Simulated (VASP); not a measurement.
# What a plain VASP input misses: relaxation of the cell

Plain means here: the program's defaults. The error is the difference from a run with the tightest settings of the same material.

| Material | Functional | Tolerance | Cell volume: error | Lattice lengths: error | Shortest distances from each atom, periodic images included: error (Å) | Worst error over its tolerance |
|---|---|---|---|---|---|---|
| Be (Im-3m) | SCAN | cell volume within 1 %; lattice lengths within 0.4 %; shortest distances from each atom, periodic images included within 0.02 Å | 0.014 % | 0.0051 % | 0.000 | 0.014 |
| CdS (F-43m) | PBE | cell volume within 0.2 %; lattice lengths within 0.1 %; shortest distances from each atom, periodic images included within 0.005 Å | 1.8 % | 0.6 % | 0.0153 | 8.9 |
| CoTi (Pm-3m) | LDA | cell volume within 1 %; lattice lengths within 0.4 %; shortest distances from each atom, periodic images included within 0.02 Å | 0.29 % | 0.098 % | 0.002 | 0.29 |
| CaSe (Fm-3m) | PBEsol | cell volume within 1 %; lattice lengths within 0.4 %; shortest distances from each atom, periodic images included within 0.02 Å | 0.27 % | 0.089 % | 0.003 | 0.27 |
| Sn (Fd-3m) | r2SCAN | cell volume within 1 %; lattice lengths within 0.4 %; shortest distances from each atom, periodic images included within 0.02 Å | 0.4 % | 0.13 % | 0.004 | 0.4 |
| BeS (F-43m) | AM05 | cell volume within 0.2 %; lattice lengths within 0.1 %; shortest distances from each atom, periodic images included within 0.005 Å | 1 % | 0.34 % | 0.0072 | 5.1 |
| AlN (F-43m) | revPBE | cell volume within 1 %; lattice lengths within 0.4 %; shortest distances from each atom, periodic images included within 0.02 Å | 1.8 % | 0.59 % | 0.011 | 1.8 |
| Pd (Im-3m) | PBE | cell volume within 0.2 %; lattice lengths within 0.1 %; shortest distances from each atom, periodic images included within 0.005 Å | 2 % | 0.67 % | 0.0181 | 9.9 |
| SiO₂ (R32) | LDA | cell volume within 1 %; lattice lengths within 0.4 %; shortest distances from each atom, periodic images included within 0.02 Å | 6.1 % | 2.3 % | 0.041 | 6.1 |
| KBr (Fm-3m) | LDA | cell volume within 0.2 %; lattice lengths within 0.1 %; shortest distances from each atom, periodic images included within 0.005 Å | 0.56 % | 0.19 % | 0.0060 | 2.8 |

6 of the 10 plain inputs miss the tolerance; the largest miss is Pd (Im-3m), at 9.9 times it.

## A tuned input: Pd (Im-3m), relaxation of the cell

PBE; PAW potentials Pd (PBE set).

INCAR.step1:
```
SYSTEM = Pd
GGA      = PE             ! functional
ISMEAR   = -1             ! smearing method
SIGMA    = 0.07           ! smearing width, eV
LWAVE    = .FALSE.        ! write WAVECAR
LCHARG   = .FALSE.        ! write CHGCAR
NSW      = 80             ! ionic steps
PREC     = Normal         ! precision mode
LASPH    = .TRUE.         ! aspherical terms in the spheres
LREAL    = .FALSE.        ! projectors in reciprocal space
ALGO     = Normal         ! electronic algorithm
EDIFF    = 1E-4           ! SCF threshold, eV
NELM     = 120            ! most SCF steps
GGA_COMPAT= .FALSE.      
IBRION   = 2              ! ionic algorithm
ISIF     = 3              ! what is computed and relaxed
EDIFFG   = -0.05          ! ionic threshold
NELMIN   = 4            
ENCUT    = 440            ! plane-wave cutoff, eV
POTIM    = 0.5            ! step
```

INCAR.step2, as INCAR.step1 but for:
```
- NSW = 80
- IBRION = 2
- ISIF = 3
- EDIFFG = -0.05
- NELMIN = 4
- POTIM = 0.5
+ ISIF = 2
```

KPOINTS:
```
Automatic mesh
0
Gamma
  10 10 10
  0 0 0
```

POSCAR.step1:
```
Pd
1.0
   -1.6031178681      1.6031178681      1.6031178681
    1.6031178681     -1.6031178681      1.6031178681
    1.6031178681      1.6031178681     -1.6031178681
Pd
1
Direct
    0.0000000000      0.0000000000      0.0000000000
```

Commands (each step's output is kept before the next begins):
```
cat potpaw_PBE.64/Pd/POTCAR > POTCAR
cp INCAR.step1 INCAR
cp POSCAR.step1 POSCAR
mpirun -np 1 vasp_std > vasp.out
cp CONTCAR POSCAR
cp INCAR.step2 INCAR
mpirun -np 1 vasp_std > vasp.out
```

Cost: 10 timed runs behind this took 4 to 42 min of wall time each (median 17 min), on 1 to 8 MPI ranks of various AMD EPYC and Intel Xeon processors. Of these: revPBE relaxation (2 atoms), 4 min on one MPI rank; LDA relaxation with spin-orbit coupling (2 atoms), 10 min on 4 MPI ranks; PBE relaxation, 17 min on one MPI rank; LDA relaxation (2 runs, 2 to 9 atoms), 11 to 42 min each on 8 MPI ranks; r2SCAN relaxation (2 atoms), 32 min on 8 MPI ranks; SCAN relaxation, 35 min on one MPI rank. This isn't a like-for-like benchmark. The hosts were shared, so the times are rough.
